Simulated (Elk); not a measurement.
# CoO under changes of volume

One of the cells (9.387 Å³/atom); the others are scaled copies at fixed shape and fractional positions:

```xyz
2
Lattice="1.4954 0.8633 2.4236 -1.4954 0.8633 2.4236 0.0000 -1.7267 2.4236" Properties=species:S:1:pos:R:3 pbc="T T T"
Co    0.0000    0.0000    0.0000
O     0.0000    0.0000    3.6353
```

The cell is a database's computed one.

```yaml
Program: Elk 11.2.3 (patched build)
Functional: PBEsol
Potentials_or_basis: APW+lo converged
rgkmax: 10
k_mesh: 11 × 11 × 11
Occupations: fermi-dirac, width 0.05 eV
Spin: collinear spin, ferromagnetic start
Seed_fields_in_the_spheres: "[2.0, 0.0] a.u."
```

| volume (Å³/atom) | energy over the lowest point (meV/atom) | moment (μB per cell) |
| --- | --- | --- |
| 9.003 | 0.00 | 2.76 |
| 9.195 | 0.74 | 2.83 |
| 9.387 | 6.11 | 2.88 |
| 9.770 | 28.38 | 2.96 |
| 9.961 | ? | ? |

Q: What does the run at 9.961 Å³/atom give?

A: Energy over the lowest point 44.77 meV/atom; moment 2.98 μB per cell.

Worked out: A Birch-Murnaghan fit of order 2 (a polynomial in V^(-2/3)) to the other rows has its minimum at 9.07 Å³/atom with B0 = V·E''(V) = 191 GPa at fixed shape and positions, which overstates the stiffness. It gives 44.58 meV/atom at 9.961 Å³/atom, against the run's 44.77. A parabola through the other rows of the moment, of slope 0.0893 μB per Å³/atom there, extrapolates to 2.98 μB, against the run's 2.98.

Energies are extrapolated to zero smearing.

Caveats: no other magnetic states were tried; a cell with one magnetic atom can't hold antiferromagnetic order, which such compounds often take; some core charge leaks from the spheres.

Run times: 5 timed runs behind this (PBEsol equation of state; inputs of 2 atoms) took 19 to 20 min of wall time each (median 20 min), on 2 threads of Intel Xeon at 2.5 GHz (Skylake/Cascade Lake). Launch command: `OMP_NUM_THREADS=2 elk`. The hosts were shared, so the times are rough.
